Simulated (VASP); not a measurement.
# Cr (P6_3/mmc) in VASP: further runs, part 2 of 2

VASP 6.6.1. The steps go on from the part before.

### 4 Single point, PBEsol, collinear spin, ferromagnetic start

INCAR

```
SYSTEM = Cr
ADDGRID = .FALSE.
ALGO = Normal
EDIFF = 1E-6
ENCUT = 400
GGA = PS
ISIF = 2
ISMEAR = 1
ISPIN = 2
LASPH = .TRUE.
LCHARG = .FALSE.
LMAXMIX = 4
LORBIT = 11
LREAL = .FALSE.
LWAVE = .FALSE.
MAGMOM = 3 3
NELM = 100
PREC = Accurate
SIGMA = 0.05
```

KPOINTS

```
k-points
0
G
  17 17 9
  0 0 0
```

POSCAR

```
Cr
1.0
    2.7140000000      0.0000000000      0.0000000000
   -1.3570000000      2.3503929459      0.0000000000
    0.0000000000      0.0000000000      4.4100000000
Cr
2
Direct
    0.6666666667      0.3333333333      0.7500000000
    0.3333333333      0.6666666667      0.2500000000
```

Potentials or basis: VASP PAW PBE potentials, release 64 (Cr_pv).

Launch:

```
$ cat potpaw_PBE.64/Cr_pv/POTCAR > POTCAR
$ mpirun -np 1 vasp_std > vasp.out
```

OUTCAR:

```text
SYSTEM = Cr
   EDIFF = 1E-6
   ENCUT = 400
   GGA = PS
   ISIF = 2
   ISMEAR = 1
   ISPIN = 2
   LASPH = .TRUE.
   LORBIT = 11
   LREAL = .FALSE.
   NELM = 100
   PREC = Accurate

 Found    165 irreducible k-points:

 Following reciprocal coordinates:
            Coordinates               Weight
  0.000000  0.000000  0.000000      1.000000
  0.058824  0.000000  0.000000      6.000000
  0.117647  0.000000  0.000000      6.000000
  0.176471  0.000000  0.000000      6.000000
  0.235294  0.000000  0.000000      6.000000
  0.294118 -0.000000  0.000000      6.000000
   k-points           NKPTS =    165   k-points in BZ     NKDIM =    165   number of bands    NBANDS=     19
   number of dos      NEDOS =    301   number of ions     NIONS =      2
   total plane-waves  NPLWV =   9720
   dimension x,y,z NGX =    18 NGY =   18 NGZ =   30
   dimension x,y,z NGXF=    36 NGYF=   36 NGZF=   60
   ions per type =               2
   NGX,Y,Z   is equivalent  to a cutoff of  11.03, 11.03, 11.31 a.u.
   NGXF,Y,Z  is equivalent  to a cutoff of  22.05, 22.05, 22.62 a.u.
 SYSTEM =  Cr
   PREC   = accura    normal or accurate (medium, high low for compatibility)
   ISTART =      0    job   : 0-new  1-cont  2-samecut
   ICHARG =      2    charge: 1-file 2-atom 10-const
   ISPIN  =      2    spin polarized calculation?
   LNONCOLLINEAR =      F non collinear calculations
   LSORBIT =      F    spin-orbit coupling
   LASPH  =      T    aspherical Exc in radial PAW
   ENCUT  =  400.0 eV  29.40 Ry    5.42 a.u.   4.43  4.43  7.19*2*pi/ulx,y,z
   NELM   =    100;   NELMIN=  2; NELMDL= -5     # of ELM steps
   EDIFF  = 0.1E-05   stopping-criterion for ELM
   LREAL  =      F    real-space projection
   EDIFFG = 0.1E-04   stopping-criterion for IOM
   NSW    =      0    number of steps for IOM
   IBRION =     -1    ionic relax: 0-MD 1-quasi-New 2-CG
   NFREE  =      0    steps in history (QN), initial steepest desc. (CG)
   ISIF   =      2    stress and relaxation
   ISYM   =      2    0-nonsym 1-usesym 2-fastsym
   POTIM  = 0.5000    time-step for ionic-motion
   TEBEG  =    0.0;   TEEND  =   0.0 temperature during run
   PSTRESS=    0.0 pullay stress
   NELECT =      24.0000    total number of electrons
   NUPDOWN=      -1.0000    fix difference up-down
   EMIN   =  10.00;   EMAX   =-10.00  energy-range for DOS
   EFERMI =   0.00;   METHOD = LEGACY
   ISMEAR =     1;   SIGMA  =   0.05  broadening in eV -4-tet -1-fermi 0-gaus
   EFERMI_NEDOS =   21; number of points for ismear=-14 and -15
   IALGO  =     38    algorithm
[... 33 lines left out ...]

 val. band max:        8.1428075889   @ k =   0.3529   0.0588   0.1111
 cond. band min:       8.1437494924   @ k =   0.3529   0.1765   0.1111
 fundamental gap:      0.0009419034
 Fermi energy:         8.1433537561

 spin component 1

 k-point     1 :       0.0000    0.0000    0.0000
  band No.  band energies     occupation
      1     -35.1695      1.00000
      2     -34.8288      1.00000
      3     -34.8288      1.00000
      4     -34.7616      1.00000
      5     -34.7616      1.00000
      6     -34.6792      1.00000
[... 109 lines left out ...]
      6     -34.7315      1.00000
[... 11 lines left out ...]
     18      14.1620      0.00000
     19      14.9784      0.00000

 [... further k-points ...]

 spin component 2

 k-point     1 :       0.0000    0.0000    0.0000
  band No.  band energies     occupation
      1     -34.3997      1.00000
      2     -33.9680      1.00000
      3     -33.9680      1.00000
      4     -33.8997      1.00000
      5     -33.8997      1.00000
      6     -33.8992      1.00000
[... 109 lines left out ...]
      6     -33.9392      1.00000
[... 11 lines left out ...]
     18      14.7217      0.00000
     19      16.0183      0.00000

 [... further k-points ...]

------------------------ aborting loop because EDIFF is reached ----------------------------------------

  FORCE on cell =-STRESS in cart. coord.  units (eV):
  Direction    XX          YY          ZZ          XY          YZ          ZX
  --------------------------------------------------------------------------------------
  -------------------------------------------------------------------------------------
  Total       -6.0691439     -6.0691439     -5.3085336      0.0000000      0.0000000      0.0000000
  in kB     -345.6599874   -345.6599874   -302.3404451      0.0000000      0.0000000      0.0000000
  external PRESSURE =    -331.2201399 kB  Pullay stress =       0.0000000 kB

 VOLUME and BASIS-vectors are now :
 -----------------------------------------------------------------------------
  energy-cutoff  :      400.00
  volume of cell :       28.13
      direct lattice vectors                 reciprocal lattice vectors
     2.714000000  0.000000000  0.000000000     0.368459838  0.212730387  0.000000000
    -1.357000000  2.350392946  0.000000000     0.000000000  0.425460773  0.000000000
     0.000000000  0.000000000  4.410000000     0.000000000  0.000000000  0.226757370

 POSITION                                       TOTAL-FORCE (eV/Angst)
 -----------------------------------------------------------------------------------
      1.35700      0.78346      3.30750        -0.000000      0.000000      0.000000
     -0.00000      1.56693      1.10250         0.000000     -0.000000      0.000000
 -----------------------------------------------------------------------------------
    total drift:                               -0.000000      0.000000     -0.000000

  FREE ENERGIE OF THE ION-ELECTRON SYSTEM (eV)
  ---------------------------------------------------
  free  energy   TOTEN  =       -18.8990339712 eV

  energy  without entropy=      -18.8986261461  energy(sigma->0) =      -18.89889803

 total charge

# of ion       s       p       d       tot
------------------------------------------
    1        0.376   6.282   4.055  10.712
    2        0.376   6.282   4.055  10.712
--------------------------------------------------
tot          0.751  12.564   8.109  21.425

 magnetization (x)

# of ion       s       p       d       tot
------------------------------------------
    1        0.001   0.024   0.814   0.839
    2        0.001   0.024   0.814   0.839
--------------------------------------------------
tot          0.002   0.048   1.628   1.677
```

stdout:

```text
POSCAR found type information on POSCAR Cr
 POSCAR found :  1 types and       2 ions
 scaLAPACK will be used
 -----------------------------------------------------------------------------
|                                                                             |
|                                                                             |
|     You enforced a specific xc type in the INCAR file but a different       |
|     I HOPE YOU KNOW WHAT YOU ARE DOING!                                     |
|                                                                             |
 -----------------------------------------------------------------------------

 LDA part: xc-table for (Slater+PW92), standard interpolation
 POSCAR, INCAR and KPOINTS ok, starting setup
 FFT: planning ... GRIDC
 FFT: planning ... GRID_SOFT
 FFT: planning ... GRID
 WAVECAR not read
 entering main loop
```

It took 2 min on 1 thread of Intel Xeon Platinum 8488C (Sapphire Rapids), shared host; peak memory 0.19 GiB.

These settings aren't checked as converged: the numbers below hold their error.

Results:

```yaml
Free_energy: -18.8990 eV
Pressure: -33.1 GPa
Band_gap_on_the_k_mesh: none (metal or under the smearing width)
Net_moment: 1.81 μB per cell
Site_moments: Cr +0.84 μB
Valence_electrons_inside_the_program's_atomic_spheres: Cr 10.71
```

Caveat: the pressure on the cell as given is tens of GPa; the PAW data sets were made with another functional, which shifts forces and pressure a little.

### 5 Single point, PBEsol, collinear spin, ferromagnetic start

INCAR, as its differences from that of step 4:

```diff
@@ -18,2 +18,2 @@
 PREC = Accurate
-SIGMA = 0.05
+SIGMA = 0.02
```

KPOINTS is that of step 4.

POSCAR is that of step 4.

Launch:

```
$ cat potpaw_PBE.64/Cr_pv/POTCAR > POTCAR
$ mpirun -np 1 vasp_std > vasp.out
```

It took 84 s on 1 thread of Intel Xeon Platinum 8488C (Sapphire Rapids), shared host; peak memory 0.19 GiB.

The run converged, but some of its settings lie outside the range that counts as converged, so its numbers aren't taken as properties of the crystal.

What came out:

```
Free energy                                           : -18.8989 eV
Pressure                                              : -33.1 GPa
Band gap on the k mesh                                : none (metal or under the smearing width)
Net moment                                            : 1.82 μB per cell
Site moments                                          : Cr +0.84 μB
Valence electrons inside the program's atomic spheres : Cr 10.71
```

Caveat: the pressure on the cell as given is tens of GPa; the PAW data sets were made with another functional, which shifts forces and pressure a little.

### 6 For comparison

An earlier run on the cell as given: functional PBE; potentials or basis VASP PAW PBE potentials, release 64 (Cr_pv); cutoff 520 eV; k mesh 11 × 11 × 6; occupations fermi-dirac, width 0.05 eV; collinear spin, ferromagnetic start; starting moments [3.0, 3.0] μB.

- Pressure: -25.5 GPa
- Band gap on the k mesh: none (metal or under the smearing width)
- Net moment: 1.77 μB per cell
- Site moments: Cr +0.82 μB
- Valence electrons inside the program's atomic spheres: Cr 10.72
